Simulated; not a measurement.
A strain series on Cd2TeSe (R3m) from a database of computed structures with r2SCAN; the unstrained cell is the r2SCAN minimum. (Simulation; spin polarisation is off.)

Input of the unstrained run:
```yaml
crystal:
  lattice:
    - [2.2453375771, 1.2963462545, 7.3301142996]
    - [-2.2453375771, 1.2963462545, 7.3301142996]
    - [0.0, -2.5926925091, 7.3301142996]
  atoms:
    - { symbol: Cd, position: [0.0052628032, 0.0052628032, 0.0052628032] }
    - { symbol: Cd, position: [0.4948711653, 0.4948711653, 0.4948711653] }
    - { symbol: Te, position: [0.6239434109, 0.6239434109, 0.6239434109] }
    - { symbol: Se, position: [0.1259236205, 0.1259236205, 0.1259236205] }
kpoints:
  mp_grid: { grid: [6, 6, 6] }
  band_path:
    path:
      - [0.0, 0.0, 0.0]
      - [-0.5, -0.5, -0.5]
      - [-0.5, -0.1875177816, -0.8124822184]
      - [-0.1875177816, 0.1875177816, -0.5]
      - [0.0, 0.0, -0.5]
      - [0.0, 0.3437588908, -0.3437588908]
      - [-0.3437588908, 0.0, -0.6562411092]
      - [-0.5, 0.0, -0.5]
    npoints: 1
hamiltonian:
  xc: r2scan
scf:
  occupations: { method: fixed }
  n_extra_bands: 5
output:
  forces: true
  stress: true
  eigenvalues: true
```

Its main results, and the levels near the gap at the points of the path (eV from the Fermi energy, bands numbered from 0, names kept under strain):
```
Crystal: 4 atoms, lattice volume = 128.016 Å³
Basis set: ecut = 500 eV, 3261 PW (Γ), FFT grids on a1−a3, a2−a3, a3
Symmetry: 6 space group operations
Space group: R3m (ITA 160)
k-points: 32 of 216 (time reversal used)
Free energy (F): -29011.894120 eV
Fermi energy:    7.001876 eV
--- Forces (eV/Å), atoms counted from 1 ---
  atom   1  Cd      0.00000      0.00000    -0.00227
  atom   2  Cd      0.00000      0.00000      0.00488
  atom   3  Te      0.00000      0.00000    -0.00216
  atom   4  Se      0.00000      0.00000    -0.00046
--- Stress (GPa, compression-positive) ---
       -0.046011       0.000000       0.000000
        0.000000      -0.046011       0.000000
        0.000000       0.000000      -0.048724
  P = ⅓ Tr σ = -0.0469 GPa (-0.469 kbar)
```
```tsv
point	band_33	band_34	band_35	band_36	band_37	band_38
Γ	-0.299	0.000	0.000	0.643	2.562	5.505
T	-1.068	-0.160	-0.160	1.833	2.859	5.251
H₂	-2.368	-1.723	-1.415	3.548	3.758	4.765
H₀	-2.368	-1.723	-1.415	3.548	3.758	4.765
L	-2.072	-1.894	-1.152	3.235	3.635	4.651
S₀	-2.345	-1.756	-1.427	3.508	4.012	4.774
S₂	-2.345	-1.756	-1.427	3.508	4.012	4.774
F	-2.037	-0.942	-0.829	2.188	3.043	3.279
```

Uniaxial -0.59 % along y, other directions held. The input changes in these blocks:
```yaml
crystal:
  lattice:
    - [2.2453375771, 1.2886978116, 7.3301142996]
    - [-2.2453375771, 1.2886978116, 7.3301142996]
    - [0.0, -2.5773956233, 7.3301142996]
  atoms:
    - { symbol: Cd, position: [0.0058057697, 0.0058057697, 0.0044710468] }
    - { symbol: Cd, position: [0.4953427204, 0.4953427204, 0.4942673892] }
    - { symbol: Te, position: [0.6233703417, 0.6233703417, 0.6246866734] }
    - { symbol: Se, position: [0.1254821682, 0.1254821682, 0.1265758904] }
```

```
Crystal: 4 atoms, lattice volume = 127.261 Å³
Basis set: ecut = 500 eV, 3255 PW (Γ), FFT grids on a1−a3, a2−a3, a3
Symmetry: 2 space group operations
Space group: Cm (ITA 8)
k-points: 68 of 216 (time reversal used)
Free energy (F): -29011.893391 eV
Fermi energy:    7.106993 eV
--- Forces (eV/Å), atoms counted from 1 ---
  atom   1  Cd      0.00000      0.00001      0.00037
  atom   2  Cd      0.00000    -0.00002    -0.00054
  atom   3  Te      0.00000    -0.00001    -0.00010
  atom   4  Se      0.00000      0.00001      0.00026
--- Stress (GPa, compression-positive) ---
        0.159830       0.000000       0.000000
        0.000000       0.359521       0.034902
        0.000000       0.034902       0.143365
  P = ⅓ Tr σ = 0.2209 GPa (2.209 kbar)
```
```tsv
point	band_33	band_34	band_35	band_36	band_37	band_38
Γ	-0.332	-0.030	0.000	0.632	2.569	5.472
T	-1.081	-0.192	-0.159	1.827	2.868	5.228
H₂	-2.413	-1.769	-1.457	3.516	3.734	4.747
H₀	-2.407	-1.769	-1.459	3.512	3.729	4.768
L	-2.113	-1.951	-1.204	3.187	3.583	4.625
S₀	-2.386	-1.801	-1.471	3.467	4.003	4.752
S₂	-2.386	-1.801	-1.471	3.467	4.003	4.752
F	-2.092	-0.982	-0.843	2.177	3.012	3.271
```

r2SCAN: the gap goes from 0.643 to 0.632 eV (-0.011 eV); with r2SCAN the top three valence levels at Γ, grouped 2+1 from the top over 299 meV, become 1+1+1 over 332 meV.

Another run changes these blocks:
```yaml
crystal:
  lattice:
    - [2.3403153566, 1.2963462545, 7.3301142996]
    - [-2.3403153566, 1.2963462545, 7.3301142996]
    - [0.0, -2.5926925091, 7.3301142996]
  atoms:
    - { symbol: Cd, position: [0.0074649865, 0.0074649865, -0.0015041056] }
    - { symbol: Cd, position: [0.4962876534, 0.4962876534, 0.4909375136] }
    - { symbol: Te, position: [0.6221394329, 0.6221394329, 0.6300644764] }
    - { symbol: Se, position: [0.1241089272, 0.1241089272, 0.1305031156] }
kpoints:
  mp_grid: { grid: [6, 6, 6] }
  band_path:
    path:
      - [0.0, 0.0, 0.0]
      - [-0.5, -0.5, -0.5]
      - [-0.5, -0.1875177816, -0.8124822184]
      - [-0.1875177816, 0.1875177816, -0.5]
      - [0.0, 0.0, -0.5]
      - [0.0, 0.3437588908, -0.3437588908]
      - [-0.3437588908, 0.0, -0.6562411092]
      - [-0.5, 0.0, -0.5]
      - [-0.048177, -0.046875, -0.049479]
    npoints: 1
scf:
  occupations: { method: fermi_dirac, width: 0.02 }
  n_extra_bands: 5
output:
  forces: true
  stress: true
  eigenvalues: true
  write_density: true
  write_potential: true
  elf: true
  volumetric_format: npy
```

```
Crystal: 4 atoms, lattice volume = 133.431 Å³
Basis set: ecut = 500 eV, 3401 PW (Γ), FFT grids on a1−a2, a2, −a2+a3
Symmetry: 2 space group operations
Space group: Cm (ITA 8)
k-points: 68 of 216 (time reversal used)
Free energy (F): -29011.846094 eV
Fermi energy:    6.737388 eV
--- Forces (eV/Å), atoms counted from 1 ---
  atom   1  Cd      0.00000      0.00016    -0.00131
  atom   2  Cd      0.00000    -0.00049      0.00177
  atom   3  Te      0.00000    -0.00039    -0.00076
  atom   4  Se      0.00000      0.00072      0.00029
--- Stress (GPa, compression-positive) ---
       -2.714426       0.000000       0.000000
        0.000000      -1.328487       0.243094
        0.000000       0.243094      -1.175131
  P = ⅓ Tr σ = -1.7393 GPa (-17.393 kbar)
```
```tsv
point	band_33	band_34	band_35	band_36	band_37	band_38
Γ	-0.539	-0.445	-0.272	0.266	2.038	5.027
T	-1.256	-0.616	-0.422	1.443	2.322	4.957
H₂	-2.543	-1.860	-1.576	3.275	3.486	4.339
H₀	-2.512	-1.858	-1.587	3.288	3.440	4.483
L	-2.195	-2.189	-1.595	2.650	2.995	4.493
S₀	-2.489	-1.884	-1.600	3.228	3.671	4.511
S₂	-2.489	-1.884	-1.600	3.228	3.671	4.511
F	-2.160	-1.122	-1.027	1.967	2.840	3.008
(-0.048,-0.047,-0.049)	-0.619	-0.449	-0.274	0.335	2.043	5.036
```

Problem. Which strain is this, and what did it do?

Solution. Uniaxial +4.23 % along x, other directions held, atoms relaxed again. r2SCAN: the gap goes from 0.643 to 0.538 eV (-0.105 eV); with r2SCAN the top three valence levels at Γ, grouped 2+1 from the top over 299 meV, become 1+1+1 over 267 meV.

Epitaxial +5.19 % in the xy plane, free normal strain -4.24 %. The input changes in these blocks:
```yaml
crystal:
  lattice:
    - [2.3618705973, 1.3636266252, 7.0196267449]
    - [-2.3618705973, 1.3636266252, 7.0196267449]
    - [0.0, -2.7272532503, 7.0196267449]
  atoms:
    - { symbol: Cd, position: [0.0021418927, 0.0021418927, 0.0021418927] }
    - { symbol: Cd, position: [0.4922239977, 0.4922239977, 0.4922239977] }
    - { symbol: Te, position: [0.6270987176, 0.6270987176, 0.6270987176] }
    - { symbol: Se, position: [0.1285363919, 0.1285363919, 0.1285363919] }
kpoints:
  mp_grid: { grid: [6, 6, 6] }
  band_path:
    path:
      - [0.0, 0.0, 0.0]
      - [-0.5, -0.5, -0.5]
      - [-0.5, -0.1875177816, -0.8124822184]
      - [-0.1875177816, 0.1875177816, -0.5]
      - [0.0, 0.0, -0.5]
      - [0.0, 0.3437588908, -0.3437588908]
      - [-0.3437588908, 0.0, -0.6562411092]
      - [-0.5, 0.0, -0.5]
      - [-0.041667, -0.005208, 0.036458]
    npoints: 1
```

```
Crystal: 4 atoms, lattice volume = 135.649 Å³
Basis set: ecut = 500 eV, 3445 PW (Γ), FFT grids on a1−a3, a2−a3, a3
Symmetry: 6 space group operations
Space group: R3m (ITA 160)
k-points: 32 of 216 (time reversal used)
Free energy (F): -29011.737710 eV
Fermi energy:    6.049884 eV
--- Forces (eV/Å), atoms counted from 1 ---
  atom   1  Cd      0.00000      0.00000      0.00057
  atom   2  Cd      0.00000      0.00000    -0.00011
  atom   3  Te      0.00000      0.00000      0.00043
  atom   4  Se      0.00000      0.00000    -0.00088
--- Stress (GPa, compression-positive) ---
       -3.544595       0.000000       0.000000
        0.000000      -3.544595       0.000000
        0.000000       0.000000       0.035426
  P = ⅓ Tr σ = -2.3513 GPa (-23.513 kbar)
```
```tsv
point	band_33	band_34	band_35	band_36	band_37	band_38
Γ	-0.023	-0.023	0.000	0.725	2.072	5.408
T	-0.894	-0.239	-0.239	1.803	2.438	5.592
H₂	-2.045	-1.168	-0.929	3.989	4.079	4.759
H₀	-2.045	-1.168	-0.929	3.989	4.079	4.759
L	-1.623	-1.580	-1.088	3.178	3.578	5.224
S₀	-1.975	-1.224	-0.932	4.007	4.130	4.922
S₂	-1.975	-1.224	-0.932	4.007	4.130	4.922
F	-1.392	-0.669	-0.459	2.431	2.952	3.795
(-0.042,-0.005,0.036)	-0.426	-0.079	0.048	1.019	2.301	5.359
```

r2SCAN: the gap goes from 0.643 to 0.677 eV (+0.034 eV); it turns from direct (Γ) to indirect ((-0.042, -0.005, 0.036) → Γ); with r2SCAN the top three valence levels at Γ, grouped 2+1 from the top over 299 meV, become 1+2 over 23 meV.

Biaxial -5.13 % in x and y, z held. The input changes in these blocks:
```yaml
crystal:
  lattice:
    - [2.1301517594, 1.2298436917, 7.3301142996]
    - [-2.1301517594, 1.2298436917, 7.3301142996]
    - [0.0, -2.4596873834, 7.3301142996]
  atoms:
    - { symbol: Cd, position: [0.0075093091, 0.0075093091, 0.0075093091] }
    - { symbol: Cd, position: [0.49663387, 0.49663387, 0.49663387] }
    - { symbol: Te, position: [0.621457156, 0.621457156, 0.621457156] }
    - { symbol: Se, position: [0.1244006648, 0.1244006648, 0.1244006648] }
```

```
Crystal: 4 atoms, lattice volume = 115.219 Å³
Basis set: ecut = 500 eV, 2901 PW (Γ), FFT grids on a1−a3, a2−a3, a3
Symmetry: 6 space group operations
Space group: R3m (ITA 160)
k-points: 32 of 216 (time reversal used)
Free energy (F): -29011.656406 eV
Fermi energy:    8.739396 eV
--- Forces (eV/Å), atoms counted from 1 ---
  atom   1  Cd      0.00000      0.00000    -0.00035
  atom   2  Cd      0.00000      0.00000      0.00159
  atom   3  Te      0.00000      0.00000      0.00103
  atom   4  Se      0.00000      0.00000    -0.00228
--- Stress (GPa, compression-positive) ---
        6.490452       0.000000       0.000000
        0.000000       6.490452       0.000000
        0.000000       0.000000       4.480170
  P = ⅓ Tr σ = 5.8204 GPa (58.204 kbar)
```
```tsv
point	band_33	band_34	band_35	band_36	band_37	band_38
Γ	-0.718	0.000	0.000	0.653	2.943	5.019
T	-1.318	-0.170	-0.170	1.947	3.286	5.047
H₂	-2.911	-2.348	-1.966	3.129	3.399	4.771
H₀	-2.911	-2.348	-1.966	3.129	3.399	4.771
L	-2.705	-2.337	-1.357	3.203	3.630	4.205
S₀	-2.889	-2.385	-1.981	3.059	3.878	4.411
S₂	-2.889	-2.385	-1.981	3.059	3.878	4.411
F	-2.570	-1.467	-1.014	1.938	2.549	3.253
```

r2SCAN: the gap goes from 0.643 to 0.653 eV (+0.010 eV); with r2SCAN the top three valence levels at Γ, grouped 2+1 from the top over 299 meV, become 2+1 over 718 meV.

Spin-orbit coupling is left out, which matters wherever the heavy atoms make up the band edges.

The splittings at Γ are without spin-orbit coupling, which regroups them where it is of like size or larger.

Cost: 5 timed runs behind this (r2SCAN single point; inputs of 4 atoms) needed 3.6 to 7.2 s of wall time each (median 3.8 s), on 4 threads of AMD EPYC 9R45 (Zen 5). Launch command: `dft run input.yaml --threads 4 --pin off --max-ram 4608MiB --backend cpu --events-out ev --progress --plain --runs-dir out`. The hosts were shared, so the times are rough. The program was a development build.
